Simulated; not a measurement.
Input, command and steps of a relaxation.

```yaml
crystal:
  lattice:
    - [3.218254848, -3.2953814479, 0.0]
    - [3.218254848, 3.2953814479, 0.0]
    - [0.0, 0.0, 3.0020930735]
  atoms:
    - { symbol: Ta, position: [0.0, 0.0, 0.0] }
    - { symbol: Al, position: [0.5, 0.5, 0.5] }
    - { symbol: O, position: [0.6916771197, 0.6916771197, 0.0] }
    - { symbol: O, position: [0.7998776466, 0.2001223534, 0.5] }
    - { symbol: O, position: [0.2001223534, 0.7998776466, 0.5] }
    - { symbol: O, position: [0.3083228803, 0.3083228803, 0.0] }
basis:
  ecutwfc: 420
kpoints:
  mp_grid: { grid: [6, 6, 10] }
hamiltonian:
  xc: pbe
  dispersion: d3bj
scf:
  occupations: { method: gaussian, width: 0.02 }
output:
  forces: true
  stress: true
  eigenvalues: true
relax:
  adjacent_minimum: "off"
  f_tol: 0.005
  max_steps: 50
  cell: { stress_tol: 0.05 }
```

```bash
dft run input.yaml --threads 1 --pin off --max-ram 2560MiB --backend cpu --events-out ev --progress --plain --runs-dir out
```

These are results of DFT PBE+D3(BJ), scalar-relativistic, plane waves, PAW, not measurements.

Of 9 frames 8 are shown, positions in Å and forces in eV/Å; the SCF threshold varies from step to step. Steps run on the plane waves of an earlier cell, with a Pulay correction in the pressure. The basis is chosen afresh for the last frame, the zero of the energies, and at times for earlier ones too; energy and pressure step there, also at an unchanged geometry.

```xyz
6
Lattice="3.2183 -3.2954 0.0000 3.2183 3.2954 0.0000 0.0000 0.0000 3.0021" Properties=species:S:1:pos:R:3:forces:R:3 pbc="T T T" step=1 free_energy_over_end_meV_per_atom=1.85 pressure_GPa=-3.35
Ta    0.0000    0.0000    0.0000    0.0000    0.0000    0.0000
Al    3.2183    0.0000    1.5010    0.0000    0.0000    0.0000
O     4.4520    0.0000    0.0000    0.0005    0.0000    0.0000
O     3.2183   -1.9764    1.5010    0.0000    0.0059    0.0000
O     3.2183    1.9764    1.5010    0.0000   -0.0059    0.0000
O     1.9845    0.0000    0.0000   -0.0005    0.0000    0.0000
6
Lattice="3.2055 -3.2819 0.0000 3.2055 3.2819 0.0000 0.0000 0.0000 2.9939" Properties=species:S:1:pos:R:3:forces:R:3 pbc="T T T" step=2 free_energy_over_end_meV_per_atom=-0.10 pressure_GPa=-0.59
Ta    0.0000    0.0000    0.0000    0.0000    0.0000    0.0000
Al    3.2055    0.0000    1.4969    0.0000    0.0000    0.0000
O     4.4353    0.0000    0.0000   -0.1027    0.0000    0.0000
O     3.2055   -1.9681    1.4969    0.0000    0.1520    0.0000
O     3.2055    1.9681    1.4969    0.0000   -0.1520    0.0000
O     1.9756    0.0000    0.0000    0.1027    0.0000    0.0000
6
Lattice="3.2028 -3.2744 0.0000 3.2028 3.2744 0.0000 0.0000 0.0000 2.9898" Properties=species:S:1:pos:R:3:forces:R:3 pbc="T T T" step=3 free_energy_over_end_meV_per_atom=-0.65 pressure_GPa=0.07
Ta    0.0000    0.0000    0.0000    0.0000    0.0000    0.0000
Al    3.2028    0.0000    1.4949    0.0000    0.0000    0.0000
O     4.4293    0.0000    0.0000    0.0147    0.0000    0.0000
O     3.2028   -1.9576    1.4949    0.0000    0.0292    0.0000
O     3.2028    1.9576    1.4949    0.0000   -0.0292    0.0000
O     1.9763    0.0000    0.0000   -0.0147    0.0000    0.0000
6
Lattice="3.2028 -3.2703 0.0000 3.2028 3.2703 0.0000 0.0000 0.0000 2.9921" Properties=species:S:1:pos:R:3:forces:R:3 pbc="T T T" step=4 free_energy_over_end_meV_per_atom=-0.70 pressure_GPa=0.07
Ta    0.0000    0.0000    0.0000    0.0000    0.0000    0.0000
Al    3.2028    0.0000    1.4960    0.0000    0.0000    0.0000
O     4.4293    0.0000    0.0000    0.0245    0.0000    0.0000
O     3.2028   -1.9544    1.4960    0.0000    0.0174    0.0000
O     3.2028    1.9544    1.4960    0.0000   -0.0174    0.0000
O     1.9762    0.0000    0.0000   -0.0245    0.0000    0.0000
6
Lattice="3.2042 -3.2695 0.0000 3.2042 3.2695 0.0000 0.0000 0.0000 2.9918" Properties=species:S:1:pos:R:3:forces:R:3 pbc="T T T" step=5 free_energy_over_end_meV_per_atom=-0.70 pressure_GPa=0.02
Ta    0.0000    0.0000    0.0000    0.0000    0.0000    0.0000
Al    3.2042    0.0000    1.4959    0.0000    0.0000    0.0000
O     4.4332    0.0000    0.0000   -0.0240    0.0000    0.0000
O     3.2042   -1.9529    1.4959    0.0000    0.0048    0.0000
O     3.2042    1.9529    1.4959    0.0000   -0.0048    0.0000
O     1.9753    0.0000    0.0000    0.0240    0.0000    0.0000
6
Lattice="3.2033 -3.2686 0.0000 3.2033 3.2686 0.0000 0.0000 0.0000 2.9932" Properties=species:S:1:pos:R:3:forces:R:3 pbc="T T T" step=6 free_energy_over_end_meV_per_atom=-0.71 pressure_GPa=0.00
Ta    0.0000    0.0000    0.0000    0.0000    0.0000    0.0000
Al    3.2033    0.0000    1.4966    0.0000    0.0000    0.0000
O     4.4311    0.0000    0.0000    0.0002    0.0000    0.0000
O     3.2033   -1.9524    1.4966    0.0000    0.0003    0.0000
O     3.2033    1.9524    1.4966    0.0000   -0.0003    0.0000
O     1.9755    0.0000    0.0000   -0.0002    0.0000    0.0000
6
Lattice="3.2033 -3.2686 0.0000 3.2033 3.2686 0.0000 0.0000 0.0000 2.9932" Properties=species:S:1:pos:R:3:forces:R:3 pbc="T T T" step=7 free_energy_over_end_meV_per_atom=0.00 pressure_GPa=-0.13
Ta    0.0000    0.0000    0.0000    0.0000    0.0000    0.0000
Al    3.2033    0.0000    1.4966    0.0000    0.0000    0.0000
O     4.4311    0.0000    0.0000    0.0003    0.0000    0.0000
O     3.2033   -1.9524    1.4966    0.0000   -0.0001    0.0000
O     3.2033    1.9524    1.4966    0.0000    0.0001    0.0000
O     1.9755    0.0000    0.0000   -0.0003    0.0000    0.0000
6
Lattice="3.2027 -3.2674 0.0000 3.2027 3.2674 0.0000 0.0000 0.0000 2.9930" Properties=species:S:1:pos:R:3:forces:R:3 pbc="T T T" step=9 free_energy_over_end_meV_per_atom=0.00 pressure_GPa=0.00
Ta    0.0000    0.0000    0.0000    0.0000    0.0000    0.0000
Al    3.2027    0.0000    1.4965    0.0000    0.0000    0.0000
O     4.4304    0.0000    0.0000   -0.0004    0.0000    0.0000
O     3.2027   -1.9514    1.4965    0.0000    0.0001    0.0000
O     3.2027    1.9514    1.4965    0.0000   -0.0001    0.0000
O     1.9751    0.0000    0.0000    0.0004    0.0000    0.0000
```

It took 64 s on 1 thread of Arm Neoverse V1, on a shared host, peak memory 0.39 GiB.

Spin–orbit coupling is left out, which can shift energies with elements as heavy as these.